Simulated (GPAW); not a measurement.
Crystal: CoO.

```
CELL_PARAMETERS angstrom
-1.50800 1.50800 2.10725
1.50800 -1.50800 2.10725
1.50800 1.50800 -2.10725
ATOMIC_POSITIONS crystal
Co 0.00000 0.00000 0.00000
O 0.50000 0.50000 0.00000
```

```yaml
Program: GPAW 26.7.0
Task: relaxation of cell and atoms
Functional: PBEsol
Dispersion: D4
Potentials_or_basis: PAW data sets generated in the run's folder for this functional
Cutoff: 800 eV
Basis: pw
k_mesh: 9 × 9 × 9
Occupations: fermi-dirac, width 0.05 eV
Spin: collinear spin, ferromagnetic start
Starting_moments: "[2.0, 0.0] μB"
```

At the start: pressure -10.4 GPa; volume 9.58 Å³/atom.

**Question.** How do energy, volume and symmetry change on relaxing?

**Answer.** Over 6 steps the energy falls by 19.1 meV/atom and the volume is 9.01 Å³/atom (-6.0 %); space group Fm-3m (No. 225, to 0.05 Å); moment 2.74 μB per cell.

The path:
```
step  energy change (eV)  largest force (eV/Å)  pressure (GPa)  volume (Å³)
   1              0.0000                0.0000          -10.37        19.17
   2             -0.0142                0.0000           -8.37        18.92
   3             -0.0374                0.0000            0.96        17.95
   4             -0.0378                0.0000           -0.10        18.04
   5             -0.0379                0.0000           -0.06        18.04
   6             -0.0383                0.0000            0.19        18.01
```

Final structure:
```
Co O
1.0
    -1.47142    1.47130    2.07998
     1.47130   -1.47142    2.07998
     1.47139    1.47139   -2.08006
Co O
1 1
Direct
  0.00000 0.00000 0.00000
  0.50000 0.50000 0.00000
```

Caveat: each step starts from the last one's moments, so a moment once lost doesn't come back; the real-space grid changes only in steps as the cell moves; a cell with one magnetic atom can't hold antiferromagnetic order, which such compounds often take; pairwise dispersion overbinds metals, which lowers pressure and volume.

Time and hardware: the PBEsol+D4 cell relaxation behind this (2 atoms in its input) took 8.7 min (wall time) on one thread of Arm Neoverse V2. The host was shared, so the time is rough.
